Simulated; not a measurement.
## Notes on AlAgS2

```
Ag Al S
1.0
     3.48502    0.00000    0.00000
    -1.74251    3.01812    0.00000
     0.00000    0.00000    6.81073
Ag Al S
1 1 2
Cartesian
  -0.0002 2.0122 3.7118
  0.0000 0.0000 0.0000
  -0.0002 2.0122 1.2668
  1.7427 1.0059 5.5439
```

Method: r2SCAN, no spin polarisation; PAW, plane waves to 500 eV, 8×8×4 Γ-centred mesh, fermi-dirac occupations (width 0.1 eV), atoms fixed.

(1) Is it stable against the elements?

(2) Describe some of the short contacts.

(3) Which atom feels the largest force, and which way?

(4) What is the character of the valence top and the conduction bottom?

(5) What does the stress say?

(6) Give the Bader charges.

(7) What is the band gap?

Origin: a database entry at a rescaled volume.

Results:

(1) -0.82 eV an atom against the elements' usual phases (free molecules for gases, crystals otherwise, with no correction for O₂ or N₂), so it is bound against them; other compounds may still compete. Relaxing would lower it.

(2) Ag–S at 2.45 Å: least valence density 0.48 e/Å³ and ELF 0.29 there. Al–S at 2.38 Å is left out, since its least density falls inside a PAW sphere. Both are smooth PAW fields, read partly inside the augmentation spheres.

(3) The largest is on S4: 1.11 eV/Å, components (0.00, 0.00, -1.11). It makes 122° with the line to a nearest neighbour, Al2 at 2.38 Å.

(4) Within 0.7 eV of the edges, the states project mainly on S p (75 %) and Ag d (17 %) below the gap and on Ag s (30 %), Al s (26 %) and S p (14 %) above it.

(5) The pressure is 3.2 GPa (compression positive), so with the atoms held at these fractions the cell would first expand; the forces are large, so a full relaxation may end otherwise.

(6) Bader charges in e: Al +2.39, Ag +0.44, S -1.43 to -1.40. In the mean Al gives up most and S takes most.

(7) The gap is 2.37 eV, indirect (the least direct gap found is 2.45 eV). A semilocal functional usually gives too small a gap.

Cost: the run behind this (4 atoms in its input) needed 43 s of wall time on one thread (processor not recorded). The program was a development build.
